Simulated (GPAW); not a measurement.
Crystal: TePtSe.

```xyz
3
Lattice="3.9077 0.0000 0.0000 -1.9538 3.3841 0.0000 0.0000 0.0000 5.3424" Properties=species:S:1:pos:R:3 pbc="T T T"
Pt    0.0000    2.2561    5.3023
Te    0.0000    0.0000    1.3496
Se    1.9538    1.1280    4.0330
```

The cell comes from a database or a generator and needn't be the stable form of this composition.

| Property | Result |
| --- | --- |
| Program | GPAW 26.7.0 |
| Task | relaxation of cell and atoms |
| Functional | PBEsol |
| Dispersion | D4 |
| Potentials or basis | PAW data sets generated in the run's folder for this functional |
| Cutoff | 600 eV |
| Basis | pw |
| k mesh | 6 × 6 × 4 |
| Occupations | fermi-dirac, width 0.05 eV |
| Spin | no spin polarisation |

At the start: pressure -4.7 GPa; volume 23.55 Å³/atom.

Where does the relaxation end?

Over 14 steps the energy falls by 50.6 meV/atom and the volume is 21.12 Å³/atom (-10.3 %); space group P3m1 (No. 156, to 0.05 Å).

The path:
```csv
step,energy change (eV),largest force (eV/Å),pressure (GPa),volume (Å³)
1,0.0000,0.0415,-4.74,70.65
2,-0.0188,0.0900,-3.74,69.95
3,-0.0551,0.5484,0.29,67.23
4,-0.0637,0.5295,0.55,66.81
5,-0.1142,0.3024,2.63,62.19
6,-0.1270,0.1926,0.51,63.87
7,-0.1311,0.1650,0.09,63.89
8,-0.1407,0.2107,-0.59,63.71
9,-0.1447,0.2443,-0.54,63.59
10,-0.1483,0.2059,-0.16,63.43
11,-0.1500,0.1909,0.13,63.34
12,-0.1512,0.1075,0.27,63.30
13,-0.1517,0.0388,0.17,63.32
14,-0.1517,0.0063,0.04,63.36
```

Final structure:
```xyz
3
Lattice="3.8864 0.0000 0.0000 -1.9432 3.3657 0.0000 0.0000 0.0000 4.8439" Properties=species:S:1:pos:R:3 pbc="T T T"
Pt    0.0000    2.2438    4.8007
Te    0.0000    0.0000    1.3269
Se    1.9432    1.1219    3.5601
```

Caveat: the real-space grid changes only in steps as the cell moves; pairwise dispersion overbinds metals, which lowers pressure and volume.

Run time: the PBEsol+D4 cell relaxation behind this (3 atoms in its input) took 11 min of wall time on one thread of Arm Neoverse V1. The host was shared with other jobs, which can slow a run.
